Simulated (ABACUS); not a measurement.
# Si (Fd-3m) in ABACUS: reference runs

Aim: a first look at Si with PBE, on the cell as given and on a disturbed one.

Everything below comes from runs of ABACUS 3.10.1. Logs are shortened: lines on timing, memory, paths and dates and some standing lists are left out, and cuts for length are marked.

## 1. The crystal as given

The structure is cubic, space group Fd-3m (No. 227). The conventional cell has a = 5.444 Å, b = 5.444 Å, c = 5.444 Å, α = 90.00°, β = 90.00°, γ = 90.00°. Si (site symmetry -43m) has 4 Si at 2.36 Å as nearest neighbours.

## 2. Single point, PBE

File INPUT:

```
INPUT_PARAMETERS
suffix              Si
calculation         scf
basis_type          pw
pseudo_dir          ./
symmetry            1
dft_functional      pbe
ecutwfc             36
pseudo_rcut         10
nspin               1
nbands              8
ks_solver           dav
smearing_method     fd
smearing_sigma      0.00367493
scf_thr             1e-08
scf_nmax            100
mixing_type         broyden
mixing_beta         0.7
cal_force           1
cal_stress          1
kpar                4
```

File STRU:

```
ATOMIC_SPECIES
Si 28.0850 Si.upf

LATTICE_CONSTANT
1.8897261246

LATTICE_VECTORS
0.0000000000 2.7218511865 2.7218511865
2.7218511865 0.0000000000 2.7218511865
2.7218511865 2.7218511865 0.0000000000

ATOMIC_POSITIONS
Direct

Si
0.0
2
0.5000000000 0.5000000000 0.5000000000 1 1 1
0.7500000000 0.7500000000 0.7500000000 1 1 1
```

File KPT:

```
K_POINTS
0
Gamma
8 8 8 0 0 0
```

Potentials or basis: PseudoDojo NC SR 0.4.1 PBE standard, plane waves.

Launch:

```sh
> OMP_NUM_THREADS=1 mpirun -np 4 abacus > log
```

running log:

```text
ABACUS v3.10.1

               Atomic-orbital Based Ab-initio Computation at UStc

 ------------------------------------------------------------------------------------

 READING GENERAL INFORMATION
                           global_out_dir = OUT.Si/
                           global_in_card = INPUT
                               pseudo_dir = ./
                              orbital_dir =
                                    DSIZE = 4
                                    GSIZE = 1

 READING UNITCELL INFORMATION
                                    ntype = 1
                  lattice constant (Bohr) = 1.88973
              lattice constant (Angstrom) = 1

 READING ATOM TYPE 1
                               atom label = Si
                      L=0, number of zeta = 1
                      L=1, number of zeta = 1
                      L=2, number of zeta = 1
             number of atom for this type = 2

                        TOTAL ATOM NUMBER = 2
DIRECT COORDINATES
    atom                   x                   y                   z     mag                  vx                  vy                  vz
taud_Si1            0.5000000000        0.5000000000        0.5000000000  0.0000        0.0000000000        0.0000000000        0.0000000000
taud_Si2            0.7500000000        0.7500000000        0.7500000000  0.0000        0.0000000000        0.0000000000        0.0000000000

                          Volume (Bohr^3) = 272.157
                             Volume (A^3) = 40.3295

 Lattice vectors: (Cartesian coordinate: in unit of a_0)
                   +0            +2.72185            +2.72185
             +2.72185                  +0            +2.72185
             +2.72185            +2.72185                  +0
 Reciprocal vectors: (Cartesian coordinate: in unit of 2 pi/a_0)
            -0.183699           +0.183699           +0.183699
            +0.183699           -0.183699           +0.183699
            +0.183699           +0.183699           -0.183699
 The esolver type has been set to : ksdft_pw

                PAO radial cut off (Bohr) = 10

 Read in pseudopotential file is Si.upf
                     pseudopotential type = NC
          exchange-correlation functional = PBE
                 nonlocal core correction = 1
                        valence electrons = 4
                                     lmax = 2
                           number of zeta = 2
                     number of projectors = 6
                           L of projector = 0
                           L of projector = 0
                           L of projector = 1
                           L of projector = 1
                           L of projector = 2
                           L of projector = 2
     initial pseudo atomic orbital number = 8

 SETUP THE ELECTRONS NUMBER
            electron number of element Si = 4
      total electron number of element Si = 8
            AUTOSET number of electrons:  = 8
                           occupied bands = 4
                                   NBANDS = 8
                                   NLOCAL = 18

 SETUP THE PLANE WAVE BASIS
 energy cutoff for charge/potential (unit:Ry) = 144
            fft grid for charge/potential = [ 27, 27, 27 ]
                        fft grid division = [ 1, 1, 1 ]
        big fft grid for charge/potential = [ 27, 27, 27 ]
                                     nbxx = 19683
                                     nrxx = 19683

 SETUP PLANE WAVES FOR CHARGE/POTENTIAL
                    number of plane waves = 7823
                         number of sticks = 517

 PARALLEL PW FOR CHARGE/POTENTIAL
     PROC   COLUMNS(POT)             PW
        1            517           7823
 --------------- sum -------------------
        1            517           7823
                            number of |g| = 130
                                  max |g| = 12.9581
                                  min |g| = 0

----------- Double Check Mixing Parameters Begin ------------
mixing_type: broyden
mixing_beta: 0.7
mixing_gg0: 1
mixing_gg0_min: 0.1
mixing_ndim: 8
----------- Double Check Mixing Parameters End ------------

 LATTICE VECTORS: (CARTESIAN COORDINATE: IN UNIT OF A0)
                   +0            +2.72185            +2.72185
             +2.72185                  +0            +2.72185
             +2.72185            +2.72185                  +0
                       right hand lattice = 1
                                   NORM_A = 3.84928
                                   NORM_B = 3.84928
                                   NORM_C = 3.84928
                           ALPHA (DEGREE) = 60
                           BETA  (DEGREE) = 60
                           GAMMA (DEGREE) = 60

 The lattice vectors have been changed (STRU_SIMPLE.cif)

(for optimal symmetric configuration:)
                             BRAVAIS TYPE = 3
                     BRAVAIS LATTICE NAME = 03. Cubic F (face-centered)
                                    ibrav = 3
                                    IBRAV = 3
                                  BRAVAIS = FACE CENTERED CUBIC
                       LATTICE CONSTANT A = 5.4437
Original cell was already a primitive cell.
                        ROTATION MATRICES = 48
              PURE POINT GROUP OPERATIONS = 24
                   SPACE GROUP OPERATIONS = 48
                                       C2 = 3
                                       C3 = 8
                                       C4 = 0
                                       C6 = 0
                                       S1 = 6
                                       S3 = 0
                                       S4 = 6
                                       S6 = 0
                              POINT GROUP = T_d
               POINT GROUP IN SPACE GROUP = O_h

 SETUP K-POINTS
                                    nspin = 1
                   Input type of k points = Monkhorst-Pack(Gamma)
                                   nkstot = 512
                       right hand lattice = 1
(for reciprocal lattice: )
                             BRAVAIS TYPE = 2
                     BRAVAIS LATTICE NAME = 02. Cubic I (body-centered)
                                    ibrav = 2
                       right hand lattice = 1
(for k-lattice: )
                             BRAVAIS TYPE = 2
                     BRAVAIS LATTICE NAME = 02. Cubic I (body-centered)
                                    ibrav = 2
                       right hand lattice = 1
                        ROTATION MATRICES = 48
                               nkstot_ibz = 29
K-POINTS REDUCTION ACCORDING TO SYMMETRY
     IBZ    DIRECT_X    DIRECT_Y    DIRECT_Z  WEIGHT  ibz2bz
       1  0.00000000  0.00000000  0.00000000  0.0020       0
       2  0.12500000  0.12500000  0.12500000  0.0156       1
       3  0.25000000  0.25000000  0.25000000  0.0156       2
       4  0.37500000  0.37500000  0.37500000  0.0156       3
       5  0.50000000  0.50000000  0.50000000  0.0078       4
       6  0.12500000  0.12500000  0.00000000  0.0117       9
[... 21 lines left out ...]
      28 -0.12500000  0.50000000  0.37500000  0.0234     101
      29  0.50000000  0.25000000 -0.25000000  0.0117     166

                               nkstot now = 29
[... K-POINTS DIRECT COORDINATES: 29 rows ...]

           k-point number in this process = 8
       minimum distributed K point number = 7
[... stars of the k points ...]

[... K-POINTS CARTESIAN COORDINATES: 8 rows ...]

[... K-POINTS DIRECT COORDINATES: 8 rows ...]

 SETUP PLANE WAVES FOR WAVE FUNCTIONS
     energy cutoff for wavefunc (unit:Ry) = 36
              fft grid for wave functions = [ 27, 27, 27 ]
                    number of plane waves = 1243
                         number of sticks = 151

 PARALLEL PW FOR WAVE FUNCTIONS
     PROC   COLUMNS(POT)             PW
        1            151           1243
 --------------- sum -------------------
        1            151           1243

 SETUP NONLOCAL PSEUDOPOTENTIALS IN PLANE WAVE BASIS
 Si non-local projectors:
 projector 1 L=0
 projector 2 L=0
 projector 3 L=1
 projector 4 L=1
 projector 5 L=2
 projector 6 L=2
      TOTAL NUMBER OF NONLOCAL PROJECTORS = 36

 Init Non-Local PseudoPotential table :
 Init Non-Local-Pseudopotential done.

                                     npwx = 998

 Make real space PAO into reciprocal space.
       max mesh points in Pseudopotential = 1001
     dq(describe PAO in reciprocal space) = 0.01
                                    max q = 724

 number of pseudo atomic orbitals for Si is 2
WARNING: norm of atomic wavefunction # 2 of atomic type Si is 0.999847, renormalized

 -------------------------------------------
 SELF-CONSISTENT
 -------------------------------------------
                                 init_chg = atomic

 PW ALGORITHM --------------- ION=   1  ELEC=   1--------------------------------
 Notice: Threshold on eigenvalues was too large.
 hsover_error=0.08 > DRHO=0.0569117
 Origin diag ethr = 0.01
 New diag ethr = 0.000711396

 Density error is 0.0563356625586
                          Error Threshold = 0.000711395737717
----------------------------------------------------------
     Energy           Rydberg                 eV
----------------------------------------------------------
 E_KohnSham     -16.9236691912       -230.2583320681
 E_Harris       -16.7118556873       -227.3764615010
 E_Fermi        0.4453666828         6.0595245849
----------------------------------------------------------

 PW ALGORITHM --------------- ION=   1  ELEC=   2--------------------------------

 Density error is 0.00469634153878
                          Error Threshold = 0.000704195781982
----------------------------------------------------------
     Energy           Rydberg                 eV
----------------------------------------------------------
 E_KohnSham     -16.9244394148       -230.2688114969
 E_Harris       -16.8602840817       -229.3959334101
 E_Fermi        0.4647491204         6.3232361781
----------------------------------------------------------
[... 27 lines left out ...]
 Density error is 5.05232963441e-08
                          Error Threshold = 7.71938031333e-09
----------------------------------------------------------
     Energy           Rydberg                 eV
----------------------------------------------------------
 E_KohnSham     -16.9247723132       -230.2733408121
 E_Harris       -16.9245326659       -230.2700802432
 E_Fermi        0.4738747781         6.4473971204
----------------------------------------------------------

 PW ALGORITHM --------------- ION=   1  ELEC=   6--------------------------------

 Density error is 1.13445322811e-09
                          Error Threshold = 6.31541204301e-10
----------------------------------------------------------
     Energy           Rydberg                 eV
----------------------------------------------------------
 E_KohnSham     -16.9247723228       -230.2733409428
 E_KS(sigma->0) -16.9247713618       -230.2733278678
 E_Harris       -16.9247819493       -230.2734719182
 E_band         0.6523699661         8.8759487424
 E_one_elec     4.9055921526         66.7440053397
 E_Hartree      1.1024155616         14.9991332019
 E_xc           -6.1761190540        -84.0304106603
 E_Ewald        -16.7566590611       -227.9860426740
 E_entropy(-TS) -0.0000019220        -0.0000261501
 E_descf        0.0000000000         0.0000000000
 E_exx          0.0000000000         0.0000000000
 E_Fermi        0.4739183039         6.4479893198
----------------------------------------------------------

 charge density convergence is achieved
 final etot is -230.27334094 eV
 EFERMI = 6.4479893198 eV

 STATE ENERGY(eV) AND OCCUPATIONS    NSPIN == 1
 1/8 kpoint (Cartesian) = 0.0000 0.0000 0.0000 (965 pws)
       1       -5.75893     0.00390625
       2        6.15599     0.00389492
       3        6.15599     0.00389492
       4        6.15599     0.00389492
       5        8.70873    9.01983e-23
       6        8.70873    9.01983e-23
       7        8.70873    9.01983e-23
       8        9.41511    6.60133e-29

 2/8 kpoint (Cartesian) = 0.022962 0.022962 0.022962 (968 pws)
       1       -5.55616      0.0312500
       2        4.55603      0.0312500
       3        5.86822      0.0312497
       4        5.86822      0.0312497
       5        8.62741    3.66992e-21
       6        9.13086    1.55510e-25
       7        9.13086    1.55510e-25
       8        10.7865    6.46822e-40
[... 21 lines left out ...]
 5/8 kpoint (Cartesian) = 0.091849 0.091849 0.091849 (978 pws)
       1       -3.44708      0.0156250
       2      -0.783741      0.0156250
       3        4.96126      0.0156250
       4        4.96126      0.0156250
       5        7.65855    4.77564e-13
       6        9.49622    5.21438e-29
       7        9.49622    5.21438e-29
       8        13.8774    4.59904e-67

 6/8 kpoint (Cartesian) = 0.0000 0.0000 0.045925 (974 pws)
       1       -5.48782      0.0234375
       2        4.81129      0.0234375
       3        5.35411      0.0234375
       4        5.35411      0.0234375
       5        8.16257    3.00066e-17
       6        9.84239    7.69975e-32
       7        9.84239    7.69975e-32
       8        10.4734    2.54483e-37

[... levels at 2 further k points ...]

------------------------------------------------------------------------------------------
 TOTAL-FORCE (eV/Angstrom)
------------------------------------------------------------------------------------------
                       Si1         0.0000000000         0.0000000000         0.0000000000
                       Si2         0.0000000000         0.0000000000         0.0000000000
------------------------------------------------------------------------------------------

----------------------------------------------------------------
 TOTAL-STRESS (KBAR)
----------------------------------------------------------------
        12.4956535611        -0.0000000000         0.0000000000
        -0.0000000000        12.4956535611         0.0000000000
        -0.0000000000         0.0000000000        12.4956535611
----------------------------------------------------------------
 TOTAL-PRESSURE: 12.495654 KBAR

 --------------------------------------------
 !FINAL_ETOT_IS -230.2733409428368816 eV
 --------------------------------------------
```

Wall time 1 s (4 MPI ranks of Intel Xeon Platinum 8559C (Emerald Rapids), shared host); peak memory 0.2 GiB.

Results:

- Free energy: -230.2733 eV
- Pressure: 1.2 GPa
- Band gap on the k mesh: 0.62 eV, indirect (least direct gap 2.55 eV)

A k mesh can miss the band edges. A hybrid or GW would open this gap; PBE tends to underestimate it.

## 3. Single point, PBE (atoms moved at random, drawn with an rms of 0.05 Å)

INPUT: that of step 2 with these lines changed.

```diff
@@ -20,2 +20,4 @@
 cal_stress          1
-kpar                4
+out_chg             1
+out_pot             2
+out_elf             1
```

STRU: that of step 2 with these lines changed.

```diff
@@ -17,3 +17,3 @@
 2
-0.5000000000 0.5000000000 0.5000000000 1 1 1
-0.7500000000 0.7500000000 0.7500000000 1 1 1
+0.5093070000 0.4893590000 0.5031720000 1 1 1
+0.7438730000 0.7519100000 0.7438630000 1 1 1
```

KPT is that of step 2.

Potentials or basis: PseudoDojo NC SR 0.4.1 PBE standard, plane waves.

Launch:

```sh
> OMP_NUM_THREADS=1 mpirun -np 4 abacus > log
```

running log:

```text
ABACUS v3.10.1

               Atomic-orbital Based Ab-initio Computation at UStc

 ------------------------------------------------------------------------------------

 READING GENERAL INFORMATION
                           global_out_dir = OUT.Si/
                           global_in_card = INPUT
                               pseudo_dir = ./
                              orbital_dir =
                                    DSIZE = 4
                                    GSIZE = 1

 READING UNITCELL INFORMATION
                                    ntype = 1
                  lattice constant (Bohr) = 1.88973
              lattice constant (Angstrom) = 1

 READING ATOM TYPE 1
                               atom label = Si
                      L=0, number of zeta = 1
                      L=1, number of zeta = 1
                      L=2, number of zeta = 1
             number of atom for this type = 2

                        TOTAL ATOM NUMBER = 2
DIRECT COORDINATES
    atom                   x                   y                   z     mag                  vx                  vy                  vz
taud_Si1            0.5093070000        0.4893590000        0.5031720000  0.0000        0.0000000000        0.0000000000        0.0000000000
taud_Si2            0.7438730000        0.7519100000        0.7438630000  0.0000        0.0000000000        0.0000000000        0.0000000000

                          Volume (Bohr^3) = 272.157
[... 289 lines left out ...]
 E_Ewald        -16.7525820406       -227.9305719640
 E_entropy(-TS) -0.0000195653        -0.0002661998
 E_descf        0.0000000000         0.0000000000
 E_exx          0.0000000000         0.0000000000
 E_Fermi        0.4825509396         6.5654423544
----------------------------------------------------------

 charge density convergence is achieved
 final etot is -230.24216379 eV
 EFERMI = 6.5654423544 eV
The vacuum level is 8.2532444983 eV

 STATE ENERGY(eV) AND OCCUPATIONS    NSPIN == 1
 1/260 kpoint (Cartesian) = 0.0000 0.0000 0.0000 (242 pws)
       1       -5.76460     0.00390625
       2        5.83336     0.00390625
       3        6.15666     0.00390515
       4        6.48903     0.00320991
       5        8.51031    4.99882e-20
       6        8.69550    1.23110e-21
       7        8.89720    2.17944e-23
       8        9.40846    7.90047e-28
[... 41 lines left out ...]
 6/260 kpoint (Cartesian) = 0.022962 -0.022962 0.022962 (245 pws)
       1       -5.55974     0.00781250
       2        4.40029     0.00781250
       3        5.77451     0.00781250
       4        6.13955     0.00781094
       5        8.68852    2.83113e-21
       6        8.98508    7.51824e-24
       7        9.23524    5.04878e-26
       8        10.7465    3.76922e-39

[... levels at 254 further k points ...]

------------------------------------------------------------------------------------------
 TOTAL-FORCE (eV/Angstrom)
------------------------------------------------------------------------------------------
                       Si1         0.0998445232        -0.8966173838        -0.0843174402
                       Si2        -0.0998445232         0.8966173838         0.0843174402
------------------------------------------------------------------------------------------

----------------------------------------------------------------
 TOTAL-STRESS (KBAR)
----------------------------------------------------------------
        15.0040169302         2.5442499421        25.9968748894
         2.5442499421        12.1327545120        -2.9782272987
        25.9968748894        -2.9782272987        15.0145374377
----------------------------------------------------------------
 TOTAL-PRESSURE: 14.050436 KBAR

 --------------------------------------------
 !FINAL_ETOT_IS -230.2421637940706773 eV
 --------------------------------------------
```

stdout:

```text
ABACUS v3.10.1

               Atomic-orbital Based Ab-initio Computation at UStc

 UNIFORM GRID DIM        : 27 * 27 * 27
 UNIFORM GRID DIM(BIG)   : 27 * 27 * 27
 ---------------------------------------------------------
[... 23 lines left out ...]
----------------------------------------------------------------
 TOTAL-STRESS (KBAR)
----------------------------------------------------------------
        15.0040169302         2.5442499421        25.9968748894
         2.5442499421        12.1327545120        -2.9782272987
        25.9968748894        -2.9782272987        15.0145374377
----------------------------------------------------------------
 TOTAL-PRESSURE: 14.050436 KBAR
```

Wall time 8.6 s (4 MPI ranks of Intel Xeon Platinum 8559C (Emerald Rapids), shared host); peak memory 0.24 GiB.

What came out:

- Free energy: -230.2422 eV
- Pressure: 1.4 GPa
- Largest force: 0.906 eV/Å
- Band gap on the k mesh: 0.22 eV, indirect (least direct gap 2.02 eV)

Forces in eV/Å, atoms in the order of the input:
```
Si   0.100 -0.897 -0.084
Si  -0.100  0.897  0.084
```
